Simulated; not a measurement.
# K2ZnH8N4: Core-electron binding energies

Cell: a Materials Project structure (computed, not necessarily an observed phase), taken as it stands; a hole's nearest image is 6.9 Å away.

Space group P-1 (No. 2); a = 6.9321, b = 7.5002, c = 8.1304 Å, α = 71.96°, β = 84.18°, γ = 64.18°.

```csv
site,Wyckoff,site symmetry,x,y,z
K1,2i,1,0.7483,0.5024,0.8606
K3,2i,1,0.6936,0.5742,0.3124
Zn5,2i,1,0.7766,0.1068,0.2350
H7,2i,1,0.9195,0.7988,0.9162
H9,2i,1,0.9042,0.8335,0.7128
H11,2i,1,0.5159,0.1022,0.0513
H13,2i,1,0.7136,0.1121,0.9370
H15,2i,1,0.6834,0.1645,0.5218
H17,2i,1,0.4866,0.1403,0.4593
H19,2i,1,0.9036,0.2071,0.6466
H21,2i,1,0.9057,0.7444,0.4524
N23,2i,1,0.9875,0.2460,0.1838
N25,2i,1,0.5988,0.1928,0.0108
N27,2i,1,0.5751,0.2256,0.4190
N29,2i,1,0.9567,0.7867,0.3290
```

One atom of each set is listed.

All values are calculated (DFT, PBE, plane waves and PAW, scalar-relativistic, 420 eV cutoff, Γ-centred 3×3×3 k-points, fixed occupations), not measured.

Each value is a total-energy difference between the cell with one core hole and the ground state (ΔSCF), the electron removed. The cell with the hole is spin-polarised, as the shell with the hole is left with one unpaired spin. These are bare differences without image correction or alignment, so only shifts between sites of one element carry meaning.

(1) How far do the K 2p, N 1s lines of the distinct sites lie apart?

Shifts between sites are good to a few tenths of an eV; absolute PBE values can be off by an eV or more. Multiplets, satellites and widths aren't calculated.

Hardware: 1 thread of Intel Xeon Platinum 8488C (Sapphire Rapids) (x86_64; 2 cores open to the job, memory cap 3.0 GiB, no GPU), a shared host with a load of 0.6 a core. Wall time 14 min, CPU time 14 min, peak memory 1.2 GiB.

Results:

(1) 

```
line  atom                                                  first shell  shift from the lowest of its kind (eV)
K 2p     1                                           6 N at 2.84–3.08 Å                                    0.00
K 2p     3  6 N at 2.85–3.54 Å; also 1 Zn at 3.54 Å, 3 K at 3.82–3.84 Å                                    0.24
N 1s    23       2 H at 1.03 Å, 1 Zn at 2.08 Å; also 3 K at 2.85–3.08 Å                                    0.13
N 1s    25       2 H at 1.03 Å, 1 Zn at 2.07 Å; also 3 K at 2.84–3.04 Å                                    0.19
N 1s    27       2 H at 1.03 Å, 1 Zn at 2.07 Å; also 3 K at 2.92–3.04 Å                                    0.18
N 1s    29       2 H at 1.03 Å, 1 Zn at 2.09 Å; also 2 K at 2.93–2.97 Å                                    0.00
```
